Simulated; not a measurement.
Debugging a convergence test of the plane-wave cutoff of Rb, space group I4/mmm (the Python package of the program (0.2.0)).

`ecut_rb.py`
```python
# -*- coding: utf-8 -*-
"""Convergence of Rb with the plane-wave cutoff."""

import csv

import dft as az

FILLING = "fermi_dirac"
SMEARING_WIDTH = 0.1
SCF_TOL = 1e-07
K_SPACING = 0.32
XC = "pbesol"

crystal = (
    az.Lattice.from_parameters(5.909024, 5.909024, 5.46169, alpha=90, beta=90, gamma=90)
    .space_group(0, hermann_mauguin="I4/mmm")
    .atom("Rb", (0.0, 0.0, 0.0))
    .primitive()
)

calc = crystal.calculation()
calc = calc.occupations(FILLING, width=SMEARING_WIDTH)
calc = calc.scf(tolerance=SCF_TOL)
calc = calc.kpoints(spacing=K_SPACING)
calc = calc.functional(XC)

rows = []
for value in [250, 325, 400, 475, 550]:
    r = calc.basis(value).run(threads=1).report
    rows.append((value, r["free_energy_ev"] / len(r["lattice"]["sites"]), r["n_iterations"], r["n_pw"]))

with open("ecut.csv", "w", newline="") as handle:
    writer = csv.writer(handle)
    writer.writerow(["cutoff (eV)", "F/atom (eV)", "iterations", "plane waves"])
    writer.writerows([round(v, 5) if isinstance(v, float) else v for v in row] for row in rows)

# differences from the last row
for row in rows[:-1]:
    shift = 1000 * (row[1] - rows[-1][1])
    print(f"{row[0]}: {shift:+.2f} meV/atom" + ("  (within 2 meV)" if abs(shift) < 2 else ""))
```

```console
$ python ecut_rb.py
Traceback (most recent call last):
  File "ecut_rb.py", line 16, in <module>
    .space_group(0, hermann_mauguin="I4/mmm")
     ~~~~~~~~~~~^^^^^^^^^^^^^^^^^^^^^^^^^^^^^
  ...
dft.errors.InputError: .space_group(0): the space groups are numbered 1 to 230, got 0  [crystal.space_group]
```
(Library frames cut from the traceback.)

What is wrong, and how is it mended?

The fault: space groups are numbered 1 to 230. The change:

```diff
--- before
+++ after
@@ -15,3 +15,3 @@
     az.Lattice.from_parameters(5.909024, 5.909024, 5.46169, alpha=90, beta=90, gamma=90)
-    .space_group(0, hermann_mauguin="I4/mmm")
+    .space_group(139, hermann_mauguin="I4/mmm")
     .atom("Rb", (0.0, 0.0, 0.0))
```

With that change:

```console
$ python ecut_rb.py
DeckWarning: basis.ecutwfc = 250 eV is below the records' recommended 420 eV, and the density's cutoff is lower with it unless basis.ecutrho_ratio is high enough to keep the records' density cutoff: compare with a run at a higher cutoff
DeckWarning: basis.ecutwfc = 325 eV is below the records' recommended 420 eV, and the density's cutoff is lower with it unless basis.ecutrho_ratio is high enough to keep the records' density cutoff: compare with a run at a higher cutoff
DeckWarning: basis.ecutwfc = 400 eV is below the records' recommended 420 eV, and the density's cutoff is lower with it unless basis.ecutrho_ratio is high enough to keep the records' density cutoff: compare with a run at a higher cutoff
250: +9.28 meV/atom
325: +0.24 meV/atom  (within 2 meV)
400: +0.03 meV/atom  (within 2 meV)
475: +0.01 meV/atom  (within 2 meV)
```
(Warnings from the package without file and line.)

It writes `ecut.csv`:
```csv
cutoff (eV),F/atom (eV),iterations,plane waves
250,-3216.99827,6,855
325,-3217.00732,6,1265
400,-3217.00752,6,1713
475,-3217.00755,6,2249
550,-3217.00755,6,2859
```

Caveats:
- For a metal this k-point mesh is coarse: on a finer one energies can move by several to tens of meV an atom and pressures by half a GPa or more, differences at one mesh by less.
- This isn't the structure that Rb takes at ambient conditions.
- Shifts are counted from the last row, which is itself no proven limit.
- Hardware and time: 4.9 s on 1 thread of Arm Neoverse V1, on a shared host, peak memory 0.36 GiB.

(A comment or docstring line of the script was reworded after the run, the code is as it ran; lines on the test bed's own set-up are left out of the output.)
